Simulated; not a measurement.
Relaxed bulk Ga₂O₃:

```
Ga O
1.0
     6.13874   -1.52368    0.00810
     6.13874    1.52368    0.00810
    -1.38573    0.00000    5.64286
Ga O
4 6
Direct
  0.09049 0.09049 0.79528
  0.90951 0.90951 0.20472
  0.65876 0.65876 0.31446
  0.34124 0.34124 0.68554
  0.16524 0.16524 0.10954
  0.83476 0.83476 0.89046
  0.17323 0.17323 0.56277
  0.82677 0.82677 0.43723
  0.49627 0.49627 0.25597
  0.50373 0.50373 0.74403
```

Miller indices refer to the conventional cell of C2/m (No. 12), a = 12.277 Å, b = 3.047 Å, c = 5.811 Å, α = 90.00°, β = 103.72°, γ = 90.00°. The bulk's gap is 2.22 eV.

Consider the (001) slab of 20 planes, 10.8 Å thick with 15 Å of vacuum as cut; outer planes O (top) and Ga (bottom), all atoms relaxed.

The calculation used DFT PBEsol, scalar-relativistic, plane waves, PAW. Plane waves to 420 eV, a k mesh through Γ of 9×5×1 on the computed 20-atom cell and Gaussian smearing (0.05 eV); no spin polarisation. The cell repeats along c with a dipole correction in the vacuum.

The slab's middle planes relax by over 3 % too, so it holds no bulk-like region.

(1) Estimate the surface energy (mean of both faces).

(2) Estimate the gap of the slab on the mesh.

(3) Estimate the dipole of the slab along +c, per cell.

(4) The top two planes lie 1.237 Å apart in the bulk. How does relaxation change this?

The gap is read on a mesh, which can miss the band edges, so it can be too wide. Spin polarisation was left out, and a magnetic state may lie lower. Gaps are read on the k points sampled, so a band crossing between them can be missed.

Answers

(1) 3.57 J/m².

(2) 0.06 eV.

(3) -0.37 e·Å.

(4) The spacing becomes 0.862 Å (-30.3 %).

Cost: one of the runs behind this, the PBEsol cell relaxation (10 atoms in its input), took 16 min on one thread of Intel Xeon at 2.5 GHz (Skylake/Cascade Lake), with a peak memory of 0.91 GiB. The command was `dft run input.yaml --threads 1 --pin off --max-ram 2560MiB --backend cpu --events-out ev --progress --plain --runs-dir out`. The host was shared, and the program was a development build.
